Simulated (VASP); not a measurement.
Crystal: CdWO4.

```xyz
12
Lattice="5.0400 0.0000 0.0000 0.0000 5.8701 0.0000 -0.1310 0.0000 5.0824" Properties=species:S:1:pos:R:3 pbc="T T T"
Cd    2.4873    4.0932    1.2706
Cd    2.4218    1.7769    3.8118
W    -0.0327    1.0481    1.2706
W    -0.0982    4.8220    3.8118
O     0.8926    0.5606    4.8303
O     3.9510    0.5606    2.7933
O     4.0164    5.3095    0.2521
O     0.9581    5.3095    2.2891
O     1.1694    2.1737    1.9511
O     3.8051    2.1737    0.5901
O     3.7396    3.6964    3.1313
O     1.1039    3.6964    4.4923
```

```yaml
Program: VASP 6.6.1
Task: relaxation of cell and atoms
Functional: PBE
Potentials_or_basis: VASP PAW PBE potentials, release 64 (Cd, W_sv, O)
Cutoff: 600 eV
k_mesh: 6 × 6 × 6
Occupations: gaussian, width 0.03 eV
Spin: no spin polarisation
```

At the start: pressure 7.9 GPa; volume 12.53 Å³/atom.

Task: How do energy, volume and symmetry change on relaxing?

Result: Over 28 steps the energy falls by 12.6 meV/atom and the volume is 13.08 Å³/atom (+4.4 %); space group P2/c (No. 13, to 0.05 Å).

Step by step:
| step | energy change (eV) | largest force (eV/Å) | pressure (GPa) | volume (Å³) |
| --- | --- | --- | --- | --- |
| 1 | 0.0000 | 0.8494 | 7.87 | 150.36 |
| 2 | 0.6249 | 2.8843 | -12.70 | 164.16 |
| 3 | -0.1105 | 0.5272 | 1.09 | 153.98 |
| 4 | -0.1107 | 0.4907 | 1.27 | 153.86 |
| 5 | -0.1139 | 0.9001 | -1.07 | 157.13 |
| 6 | -0.1314 | 0.2589 | 0.01 | 155.56 |
| 7 | -0.1418 | 0.0913 | 0.15 | 156.38 |
| 8 | -0.1418 | 0.0864 | 0.17 | 156.41 |
| 9 | -0.1435 | 0.1227 | -0.28 | 156.76 |
| 10 | -0.1436 | 0.1453 | -0.40 | 156.85 |
| 11 | -0.1444 | 0.1248 | -0.38 | 156.89 |
| 12 | -0.1462 | 0.0689 | -0.31 | 157.00 |
| 13 | -0.1465 | 0.1339 | -0.17 | 157.23 |
| 14 | -0.1469 | 0.0699 | -0.24 | 157.13 |
| 15 | -0.1477 | 0.0530 | -0.10 | 157.06 |
| 16 | -0.1485 | 0.0605 | 0.26 | 156.88 |
| 17 | -0.1494 | 0.0573 | 0.13 | 156.97 |
| 18 | -0.1500 | 0.0629 | -0.03 | 157.08 |
| 19 | -0.1500 | 0.0650 | -0.08 | 157.13 |
| 20 | -0.1502 | 0.0469 | 0.06 | 157.09 |
| 21 | -0.1502 | 0.0308 | 0.02 | 157.10 |
| 22 | -0.1504 | 0.0263 | 0.04 | 157.09 |
| 23 | -0.1506 | 0.0239 | 0.05 | 157.09 |
| 24 | -0.1508 | 0.0227 | -0.08 | 157.15 |
| 25 | -0.1508 | 0.0259 | -0.13 | 157.17 |
| 26 | -0.1509 | 0.0264 | -0.07 | 157.12 |
| 27 | -0.1509 | 0.0487 | 0.01 | 157.05 |
| 28 | -0.1510 | 0.0050 | 0.04 | 157.01 |

Final structure:
```
Cd W O
1.0
     5.08765    0.00000    0.01122
     0.00000    6.01230    0.00000
    -0.12095    0.00000    5.13279
Cd W O
2 2 8
Cartesian
  2.5136 4.1527 1.2888
  2.4531 1.8596 3.8552
  5.0574 1.0472 1.2944
  4.9969 4.9651 3.8608
  0.9026 0.5797 4.8649
  4.0036 0.5797 2.8455
  4.0641 5.4326 0.2791
  0.9631 5.4326 2.2985
  1.1847 2.1959 1.9717
  3.8425 2.1959 0.6059
  3.7820 3.8164 3.1723
  1.1242 3.8164 4.5381
```

Run time: the PBE cell relaxation behind this (12 atoms in its input) took 39 min on 4 MPI ranks of Intel Xeon 6975P-C (Granite Rapids). The command was `mpirun -np 4 vasp_std > vasp.out`. The host was shared with other jobs, which can slow a run.
